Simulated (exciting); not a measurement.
# NbTe2 (P-3m1) in exciting: density of states with LDA+D2

Aim: the density of states of NbTe2 with LDA+D2.

All numbers are computed with exciting sodium; they aren't measurements. Logs are shortened: lines on timing, memory, paths and dates and some standing lists are left out, and cuts for length are marked.

### Step 1. The crystal as given

The structure is trigonal, space group P-3m1 (No. 164). Conventional cell: a = 3.720 Å, b = 3.720 Å, c = 7.148 Å, α = 90.00°, β = 90.00°, γ = 120.00°. Te (site symmetry 3m) is surrounded by 3 Nb at 2.81 Å. Nb (site symmetry -3m) is surrounded by 6 Te at 2.81 Å.

Measurements of this composition are mostly on another form, of space group No. 12.

### Step 2. Density of states, LDA+D2

run_exciting.py

```python
import subprocess
import xml.etree.ElementTree as ET
from ase.io import read
from ase.units import Bohr

atoms = read("NbTe2.xyz")
rmt = {'Te': 2.3, 'Nb': 2.3}  # bohr
tasks = """
<groundstate do="fromscratch" ngridk="8 8 4" rgkmax="8" gmaxvr="14" lmaxapw="10" lmaxmat="10" lmaxvr="8" xctype="LDA_PW" stype="Gaussian" swidth="0.00367493" nempty="16" ValenceRelativity="iora*" epsengy="1e-05" epspot="1e-05" maxscl="60" outputlevel="high"/>
<properties>
  <dos nwdos="300" winddos="-0.4 0.4" inttype="tetra" ngrdos="100" nsmdos="0" lmirep="true"/>
  <DFTD2/>
</properties>
"""

root = ET.Element("input")
ET.SubElement(root, "title").text = "NbTe2"
structure = ET.SubElement(root, "structure", speciespath="./", tshift="false")
crystal = ET.SubElement(structure, "crystal", scale="1.0")
for vector in atoms.cell / Bohr:
    ET.SubElement(crystal, "basevect").text = " ".join(f"{x:.12f}" for x in vector)
symbols = atoms.get_chemical_symbols()
for element in dict.fromkeys(symbols):
    species = ET.SubElement(structure, "species", speciesfile=element + ".xml", rmt=str(rmt[element]))
    for symbol, position in zip(symbols, atoms.get_scaled_positions(wrap=False)):
        if symbol == element:
            ET.SubElement(species, "atom", coord=" ".join(f"{x:.12f}" for x in position))
root.extend(ET.fromstring("<tasks>" + tasks + "</tasks>"))
ET.indent(root)
ET.ElementTree(root).write("input.xml")
subprocess.run(["exciting_smp"], check=True)
```

NbTe2.xyz

```xyz
3
Lattice="3.7204640793 0.0000000000 0.0000000000 -1.8602320396 3.2220164065 0.0000000000 0.0000000000 0.0000000000 7.1482664684" Properties=species:S:1:pos:R:3 pbc="T T T"
Te    -0.0000000002      2.1480109378      1.8182886009
Te     1.8602320399      1.0740054687      5.3299778675
Nb     0.0000000000      0.0000000000      0.0000000000
```

Potentials or basis: all-electron LAPW+lo, shipped species files, valence relativity iora*.

Launch:

```bash
OMP_NUM_THREADS=1 python run_exciting.py
```

What it wrote:

```text
================================================================================
EXCITING SODIUM started
All units are atomic (Hartree, Bohr, etc.)
================================================================================

********************************************************************************
* Ground-state run starting from atomic densities                              *
********************************************************************************

++++++++++++++++++++++++++++++++++++++++++++++++++++++++++++++++++++++++++++++++
+ Starting initialization                                                      +
++++++++++++++++++++++++++++++++++++++++++++++++++++++++++++++++++++++++++++++++

 Lattice vectors (cartesian) :
      7.0306581709      0.0000000000      0.0000000000
     -3.5153290854      6.0887285812      0.0000000000
      0.0000000000      0.0000000000     13.5082658998

 Reciprocal lattice vectors (cartesian) :
      0.8936837995      0.5159685822     -0.0000000000
      0.0000000000      1.0319371644      0.0000000000
      0.0000000000     -0.0000000000      0.4651363361

 Unit cell volume                           :     578.2587309565
 Brillouin zone volume                      :       0.4289606022

 Species :    1 (Te)
     parameters loaded from                 :    Te.xml
     name                                   :    tellurium
     nuclear charge                         :     -52.00000000
     electronic charge                      :      52.00000000
     atomic mass                            :  232600.57070000
     muffin-tin radius                      :       2.30000000
     # of radial points in muffin-tin       :     400

     atomic positions (lattice) :
       1 :   0.33333333  0.66666667  0.25436777
       2 :   0.66666667  0.33333333  0.74563223

 Species :    2 (Nb)
     parameters loaded from                 :    Nb.xml
     name                                   :    niobium
     nuclear charge                         :     -41.00000000
     electronic charge                      :      41.00000000
     atomic mass                            :  169357.97030000
     muffin-tin radius                      :       2.30000000
     # of radial points in muffin-tin       :     400

     atomic positions (lattice) :
       1 :   0.00000000  0.00000000  0.00000000

 Total number of atoms per unit cell        :       3

 Spin treatment                             :    spin-unpolarised

 Number of Bravais lattice symmetries       :      24
 Number of crystal symmetries               :      12

 k-point grid                               :       8    8    4
 Total number of k-points                   :      35
 k-point set is reduced with crystal symmetries

 R^MT_min * |G+k|_max (rgkmax)              :       8.00000000
 Species with R^MT_min                      :       1 (Te)
 Maximum |G+k| for APW functions            :       3.47826087
 Maximum |G| for potential and density      :      14.00000000
 Polynomial order for pseudochg. density    :       9

 G-vector grid sizes                        :      32    32    64
 Total number of G-vectors                  :   26821

 Maximum angular momentum used for
     APW functions                          :      10
     computing H and O matrix elements      :      10
     potential and density                  :       8
     inner part of muffin-tin               :       2

 Total nuclear charge                       :    -145.00000000
 Total electronic charge                    :     145.00000000
 Total core charge                          :     100.00000000
 Total valence charge                       :      45.00000000

 Effective Wigner radius, r_s               :       0.98375857

 Number of empty states                     :      16
 Total number of valence states             :      39

 Maximum Hamiltonian size                   :     463
 Maximum number of plane-waves              :     422
 Total number of local-orbitals             :      41

 Exchange-correlation type                  :       3
     Perdew-Wang, Phys. Rev. B 45, 13244 (1992)

 Smearing scheme                            :    Gaussian
 Smearing width                             :       0.00367493

 Using multisecant Broyden potential mixing

++++++++++++++++++++++++++++++++++++++++++++++++++++++++++++++++++++++++++++++++
+ Ending initialization                                                        +
++++++++++++++++++++++++++++++++++++++++++++++++++++++++++++++++++++++++++++++++

********************************************************************************
* Groundstate module started                                                   *
********************************************************************************
 Output level for this task is set to high

++++++++++++++++++++++++++++++++++++++++++++++++++++++++++++++++++++++++++++++++
+ Self-consistent loop started                                                 +
++++++++++++++++++++++++++++++++++++++++++++++++++++++++++++++++++++++++++++++++
 Density and potential initialised from atomic data

++++++++++++++++++++++++++++++++++++++++++++++++++++++++++++++++++++++++++++++++
+ SCF iteration number :    1                                                  +
++++++++++++++++++++++++++++++++++++++++++++++++++++++++++++++++++++++++++++++++
 Total energy                               :    -17388.24757372
 _______________________________________________________________
 Fermi energy                               :         0.26389996
 Kinetic energy                             :     18315.64653058
 Coulomb energy                             :    -35248.17649684
 Exchange energy                            :      -441.93141681
 Correlation energy                         :       -13.78619065
 Sum of eigenvalues                         :    -10511.37690228
 Effective potential energy                 :    -28827.02343285
 Coulomb potential energy                   :    -28222.70840570
 xc potential energy                        :      -604.31502715
 Hartree energy                             :      5608.42836340
 Electron-nuclear energy                    :    -39439.56513250
 Nuclear-nuclear energy                     :     -1417.03972774
 Madelung energy                            :    -21136.82229399
 Core-electron kinetic energy               :         0.00000000

 DOS at Fermi energy (states/Ha/cell)       :        71.54476336

 Electron charges :
     core                                   :       100.00000000
     core leakage                           :         0.00440217
     valence                                :        45.00000000
     interstitial                           :         8.80262110
     charge in muffin-tin spheres :
                  atom     1    Te          :        49.20964626
                  atom     2    Te          :        49.20964626
                  atom     3    Nb          :        37.77808638
     total charge in muffin-tins            :       136.19737890
     total charge                           :       145.00000000
[... 502 lines left out ...]
 Coulomb energy                             :    -35251.58356494
 Exchange energy                            :      -442.16809564
 Correlation energy                         :       -13.79350510
 Sum of eigenvalues                         :    -10515.78612324
 Effective potential energy                 :    -28824.25719728
 Coulomb potential energy                   :    -28219.61893891
 xc potential energy                        :      -604.63825837
 Hartree energy                             :      5614.92489829
 Electron-nuclear energy                    :    -39449.46873549
 Nuclear-nuclear energy                     :     -1417.03972774
 Madelung energy                            :    -21141.77409549
 Core-electron kinetic energy               :         0.00000000

 DOS at Fermi energy (states/Ha/cell)       :        74.90822254

 Electron charges :
     core                                   :       100.00000000
     core leakage                           :         0.00435009
     valence                                :        45.00000000
     interstitial                           :         8.58328784
     charge in muffin-tin spheres :
                  atom     1    Te          :        49.06151343
                  atom     2    Te          :        49.06151343
                  atom     3    Nb          :        38.29368531
     total charge in muffin-tins            :       136.41671216
     total charge                           :       145.00000000

 RMS change in effective potential (target) :  0.365193E-08  ( 0.100000E-04)
 Absolute change in total energy   (target) :  0.622411E-06  ( 0.100000E-04)
 Charge distance                   (target) :  0.490030E-09  ( 0.100000E-04)

++++++++++++++++++++++++++++++++++++++++++++++++++++++++++++++++++++++++++++++++
| Convergency criteria checked for the last 2 iterations                       +
| Convergence targets achieved. Performing final SCF iteration                 +
++++++++++++++++++++++++++++++++++++++++++++++++++++++++++++++++++++++++++++++++
 Total energy                               :    -17399.07409168
 _______________________________________________________________
 Fermi energy                               :         0.24209307
 Kinetic energy                             :     18308.47107389
 Coulomb energy                             :    -35251.58356484
 Exchange energy                            :      -442.16809563
 Correlation energy                         :       -13.79350510
 Sum of eigenvalues                         :    -10515.78612334
 Effective potential energy                 :    -28824.25719724
 Coulomb potential energy                   :    -28219.61893888
 xc potential energy                        :      -604.63825836
 Hartree energy                             :      5614.92489822
 Electron-nuclear energy                    :    -39449.46873532
 Nuclear-nuclear energy                     :     -1417.03972774
 Madelung energy                            :    -21141.77409540
 Core-electron kinetic energy               :         0.00000000

 DOS at Fermi energy (states/Ha/cell)       :        74.90822229

 Electron charges :
     core                                   :       100.00000000
     core leakage                           :         0.00435009
     valence                                :        45.00000000
     interstitial                           :         8.58328783
     charge in muffin-tin spheres :
                  atom     1    Te          :        49.06151343
                  atom     2    Te          :        49.06151343
                  atom     3    Nb          :        38.29368532
     total charge in muffin-tins            :       136.41671217
     total charge                           :       145.00000000

++++++++++++++++++++++++++++++++++++++++++++++++++++++++++++++++++++++++++++++++
+ Self-consistent loop stopped                                                 +
++++++++++++++++++++++++++++++++++++++++++++++++++++++++++++++++++++++++++++++++
 STATE.OUT is written

********************************************************************************
* Groundstate module stopped                                                   *
********************************************************************************

================================================================================
| EXCITING SODIUM stopped                                                      =
================================================================================
```

It took 4 min on 1 thread of Arm Neoverse V1, shared host; peak memory 0.19 GiB.

What came out:

* Band gap on the k mesh: none (metal or under the smearing width)
* All electrons inside the program's atomic spheres: Te 49.06; Nb 38.29 (radii Te 2.3, Nb 2.3 bohr)
* Dispersion energy per atom: -0.403 eV
* Density of states at the Fermi level: 2.75 states/eV per cell

States per cell in windows of 1 eV (zero at the Fermi level; states under -8 eV left out):
```csv
from (eV),total,Nb3 d,Te1 p,Te2 p,Nb3 s,Te1 d,Te2 d
-8.0,0.00,0.00,0.00,0.00,0.00,0.00,0.00
-7.0,0.00,0.00,0.00,0.00,0.00,0.00,0.00
-6.0,0.30,0.02,0.04,0.04,0.01,0.00,0.00
-5.0,2.66,0.19,0.36,0.36,0.05,0.00,0.00
-4.0,2.41,0.31,0.33,0.33,0.03,0.01,0.01
-3.0,3.74,0.73,0.54,0.54,0.01,0.01,0.01
-2.0,2.13,0.33,0.33,0.33,0.01,0.01,0.01
-1.0,1.83,0.63,0.18,0.18,0.00,0.01,0.01
0.0,1.69,0.75,0.13,0.13,0.00,0.01,0.01
1.0,3.25,1.87,0.19,0.19,0.01,0.01,0.01
2.0,1.85,0.79,0.12,0.12,0.01,0.03,0.03
3.0,2.15,0.86,0.19,0.19,0.02,0.03,0.03
4.0,0.80,0.10,0.03,0.03,0.04,0.02,0.02
5.0,1.64,0.12,0.06,0.06,0.08,0.05,0.05
6.0,2.42,0.15,0.10,0.10,0.07,0.08,0.08
7.0,2.44,0.16,0.10,0.10,0.03,0.10,0.10
```

Caveat: the dispersion energy is computed afterwards and isn't part of the total energy; the tetrahedron DOS on this energy grid can lose part of the weight of narrow d or f bands. The run has no spin-orbit coupling, so splittings on Te are missing.
